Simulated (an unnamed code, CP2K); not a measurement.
This is a calculation of TiNi for the unnamed code. The cell comes from a database or a generator and needn't be the stable form of this composition.

File input.yaml:

```yaml
crystal:
  lattice:
    - [2.98806613, 0.0, 0.0]
    - [0.0, 2.98806613, 0.0]
    - [0.0, 0.0, 2.98806613]
  atoms:
    - { symbol: Ni, position: [0.0, 0.0, 0.0], spin: 1.0 }
    - { symbol: Ti, position: [0.5, 0.5, 0.5], spin: 1.0 }
kpoints:
  mp_grid: { grid: [7, 7, 7] }
scf:
  occupations: { method: fermi_dirac, width: 0.05 }
hamiltonian:
  xc: blyp
  pseudopotentials: { kind: all_electron, lapw: { basis_error: 0.001 } }
magnetization:
  spin_polarized: true
output:
  forces: true
  stress: true
relax:
  f_tol: 0.005
  max_steps: 60
  cell: {}
```

Potentials or basis: all-electron LAPW, scalar-relativistic.

Run with:

```bash
$ dft run input.yaml --threads 2 --pin off --max-ram 6144MiB --backend cpu --events-out ev --progress --plain --runs-dir out
```

Task: Translate it to CP2K 2026.2. Potentials or basis there: GTH_POTENTIALS Ni GTH-BLYP-q18, Ti GTH-BLYP-q12; TZVP-MOLOPT-SR-GTH basis.

Result: As run (cutoffs and basis follow the program's own potentials, and thresholds, step limits or extra output files can differ):

The input tini_vcrelax.inp:

```
&GLOBAL
  PROJECT tini_vcrelax
  RUN_TYPE CELL_OPT
  PRINT_LEVEL LOW
&END GLOBAL
&FORCE_EVAL
  METHOD QS
  STRESS_TENSOR ANALYTICAL
  &DFT
    BASIS_SET_FILE_NAME BASIS_MOLOPT_UCL
    POTENTIAL_FILE_NAME GTH_POTENTIALS
    UKS T
    MULTIPLICITY 3
    &MGRID
      CUTOFF 600
      REL_CUTOFF 60
      NGRIDS 5
    &END MGRID
    &QS
      METHOD GPW
      EPS_DEFAULT 1.0E-10
      EXTRAPOLATION USE_PREV_P
    &END QS
    &KPOINTS
      SCHEME MONKHORST-PACK 7 7 7
      GAMMA_CENTERED T
    &END KPOINTS
    &SCF
      SCF_GUESS ATOMIC
      EPS_SCF 5.0E-6
      MAX_SCF 150
      ADDED_MOS 16 18
      CHOLESKY OFF
      EPS_EIGVAL 1.0E-7
      &DIAGONALIZATION ON
        ALGORITHM STANDARD
      &END DIAGONALIZATION
      &MIXING ON
        METHOD BROYDEN_MIXING
        ALPHA 0.2
        BETA 1.5
        NBUFFER 10
      &END MIXING
      &SMEAR ON
        METHOD FERMI_DIRAC
        ELECTRONIC_TEMPERATURE [K] 580.226
      &END SMEAR
    &END SCF
    &XC
      &XC_FUNCTIONAL BLYP
      &END XC_FUNCTIONAL
    &END XC
    &PRINT
      &KPOINTS ON
      &END KPOINTS
      &MULLIKEN ON
        &EACH
          CELL_OPT 0
        &END EACH
        ADD_LAST NUMERIC
      &END MULLIKEN
      &MO ON
        ENERGIES T
        OCCUPATION_NUMBERS T
        &EACH
          QS_SCF 0
          CELL_OPT 0
        &END EACH
        ADD_LAST NUMERIC
      &END MO
    &END PRINT
  &END DFT
  &SUBSYS
    &CELL
      A 2.9880661300 0.0000000000 0.0000000000
      B 0.0000000000 2.9880661300 0.0000000000
      C 0.0000000000 0.0000000000 2.9880661300
      PERIODIC XYZ
    &END CELL
    &COORD
      Ni  0.0000000000 0.0000000000 0.0000000000
      Ti  1.4940330650 1.4940330650 1.4940330650
    &END COORD
    &KIND Ni
      BASIS_SET TZVP-MOLOPT-SR-GTH-q18
      POTENTIAL GTH-BLYP-q18
      MAGNETIZATION 1.0
    &END KIND
    &KIND Ti
      BASIS_SET TZVP-MOLOPT-SR-GTH-q12
      POTENTIAL GTH-BLYP-q12
      MAGNETIZATION 1.0
    &END KIND
    &PRINT
      &ATOMIC_COORDINATES ON
      &END ATOMIC_COORDINATES
      &CELL ON
      &END CELL
      &SYMMETRY ON
      &END SYMMETRY
    &END PRINT
  &END SUBSYS
  &PRINT
    &FORCES ON
    &END FORCES
    &STRESS_TENSOR ON
    &END STRESS_TENSOR
  &END PRINT
&END FORCE_EVAL
&MOTION
  &CELL_OPT
    OPTIMIZER BFGS
    MAX_ITER 40
    MAX_FORCE [eV*angstrom^-1] 0.02
    RMS_FORCE [eV*angstrom^-1] 0.02
    MAX_DR 1.0E-2
    RMS_DR 1.0E-2
    EXTERNAL_PRESSURE [bar] 0.0
    PRESSURE_TOLERANCE [bar] 500
    KEEP_SPACE_GROUP T
  &END CELL_OPT
  &PRINT
    &TRAJECTORY ON
    &END TRAJECTORY
    &CELL ON
    &END CELL
    &FORCES ON
    &END FORCES
    &STRESS ON
    &END STRESS
    &RESTART OFF
    &END RESTART
    &RESTART_HISTORY OFF
    &END RESTART_HISTORY
  &END PRINT
&END MOTION
```

Potentials or basis: GTH_POTENTIALS Ni GTH-BLYP-q18, Ti GTH-BLYP-q12; TZVP-MOLOPT-SR-GTH basis.

The run is started by

```bash
$ OMP_NUM_THREADS=1 cp2k.psmp -i tini_vcrelax.inp -o tini_vcrelax.out
```

Both were run:

|  | unnamed code | CP2K |
| --- | --- | --- |
| Relaxed volume | 14.10 Å³/atom | 13.98 Å³/atom |
| Relaxed cell | a = 3.044 Å, b = 3.044 Å, c = 3.044 Å, α = 90.00°, β = 90.00°, γ = 90.00° | a = 3.035 Å, b = 3.035 Å, c = 3.035 Å, α = 90.00°, β = 90.00°, γ = 90.00° |
| Space group after relaxing | Pm-3m (No. 221) | Pm-3m (No. 221) |
| Pressure after relaxing | 0.0 GPa | 0.0 GPa |
| Net moment | 0.00 μB per cell | 0.00 μB per cell |
| Absolute moment | 0.00 μB per cell | 0.00 μB per cell |

Where the unnamed code's input types no cutoff or centring, it takes its own default and a Γ-centred mesh.

The magnetic state is the one that the start led to; the real crystal's order can differ.

Pressure is positive in compression.

The k mesh is coarse, so the values aren't converged.

Wall times with 2 atoms in the input: BLYP cell relaxation in the unnamed code, 26 s on 2 threads, on Arm Neoverse V1. The hosts were shared with other jobs. The unnamed code was a development build.
